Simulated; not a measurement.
Starting structure of a cell relaxation (symmetry kept):

```xyz
2
Lattice="1.3701 0.7910 4.3101 -1.3701 0.7910 4.3101 0.0000 -1.5820 4.3101" Properties=species:S:1:pos:R:3 pbc="T T T"
Cu    0.0000    0.0000    0.0000
Pt    0.0000    0.0000    6.4652
```

The calculation used DFT PBE+D3(BJ), scalar-relativistic, plane waves, PAW.

Settings: cutoff 420 eV, Γ-centred mesh 18×18×18 on the computed 2-atom cell, Gaussian smearing of 0.10 eV; no spin polarisation.

What does it relax to?

The volume drops by 0.53 Å³/atom to 13.48 Å³/atom, and the energy falls by 13.4 meV/atom. Final structure:
```
Cu Pt
1.0
     1.35376    0.78159    4.24667
    -1.35376    0.78159    4.24667
     0.00000   -1.56319    4.24667
Cu Pt
1 1
Direct
  0.00000 0.00000 0.00000
  0.50000 0.50000 0.50000
```

Course of the relaxation (steps run on the plane waves of an earlier cell, and the basis is chosen afresh near the end, so energy and pressure can step there; trial steps that raised the energy were taken back; energies are free energies):

| step | E − E_final (meV/atom) | P (GPa) | V (Å³/atom) |
| --- | --- | --- | --- |
| 1 | 13.4 | -7.75 | 14.01 |
| 2 | 3.4 | 4.53 | 13.23 |
| 3 | -0.3 | -0.40 | 13.51 |
| 4 | -0.4 | -0.05 | 13.48 |
| 5 | -0.4 | 0.00 | 13.48 |
| 6 | 0.0 | 0.03 | 13.48 |

Spin–orbit coupling is left out, which can shift energies with elements as heavy as these.

Cost: 1 run of about 1.7 core-minutes, on Arm Neoverse V2 (shared hosts).